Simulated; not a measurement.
SiO₂: a ladder of calculations

Cell of run 1: an entry of the Crystallography Open Database (COD; perhaps a calculated or model structure), atoms as given.

Space group I2_12_12_1 (No. 24); a = 4.1154, b = 4.4201, c = 15.5724 Å.

```csv
site,Wyckoff,site symmetry,x,y,z
Si1,4c,..2,0.0000,0.2500,0.3113
Si3,4c,..2,0.5000,0.7500,0.0617
O5,8d,1,0.7382,0.5694,0.1271
O9,4a,2..,0.8224,0.0000,0.2500
O11,4b,.2.,0.7500,0.0531,0.5000
```

One atom of each set is listed; the run and its k-mesh use a cell of 12 atoms with edges of 8.35, 8.35, 8.35 Å.

Relaxed positions (PBE, cell held):

Si1 (0.0000, 0.2500, 0.3108)
Si3 (0.5000, 0.7500, 0.0627)
O5 (0.7397, 0.5659, 0.1282)
O9 (0.8224, 0.0000, 0.2500)
O11 (0.7500, 0.0563, 0.5000)

All runs are DFT with the program (plane waves and PAW, scalar-relativistic unless spin–orbit coupling is named, Γ-centred meshes, Fermi–Dirac smearing where given) in this cell.

Run 1: PBE, gradients read without the response of the cores, atoms as given; 420 eV, 7×7×7 k-points, smearing 0.02 eV.
Run 2: PBE, gradients read without the response of the cores, atoms relaxed; 420 eV, 7×7×7 k-points, smearing 0.02 eV.
Run 3: r2SCAN, gradients read without the response of the cores, at the relaxed atoms; 500 eV, 7×7×7 k-points, smearing 0.02 eV.

```json
{"run": "1", "O5 V_zz (η)": "9.15 (0.64)", "O9 V_zz (η)": "9.09 (0.55)", "O11 V_zz (η)": "9.28 (0.88)"}
{"run": "2", "O5 V_zz (η)": "?", "O9 V_zz (η)": "?", "O11 V_zz (η)": "?"}
{"run": "3", "O5 V_zz (η)": "9.03 (0.71)", "O9 V_zz (η)": "9.01 (0.54)", "O11 V_zz (η)": "9.59 (0.85)"}
```

V_zz in 10²¹ V/m²; 3 of the 5 sets of like atoms are followed.

(1) Estimate the row of run 2.

Answers

(1) O5: 9.00 (0.69); O9: 9.01 (0.54); O11: 9.53 (0.83). It lies nearest to run 3, from whose tensors on these sites it differs by 0.15 at most (largest principal value of the difference, on O11). Taken one at a time, the positions of the atoms (as given or relaxed) move the tensors on these sites by up to 0.55 (largest principal value of the change, on O11), the functional (r2SCAN with its higher cutoff) by 0.15 (O11).

In runs 1, 3 the atoms aren't at the calculated equilibrium (largest force 0.60, 0.52 eV/Å).

Timing: 3 timed runs behind this (inputs of 12 atoms) needed 61 s to 2.1 min of wall time each, on one thread of Intel Xeon Platinum 8259CL (Skylake/Cascade Lake). Launch command: `dft run input.yaml --threads 1 --pin off --max-ram 3072MiB --backend cpu --events-out ev --progress --plain --runs-dir out`. The hosts were shared, so the times are rough. The program was a development build.
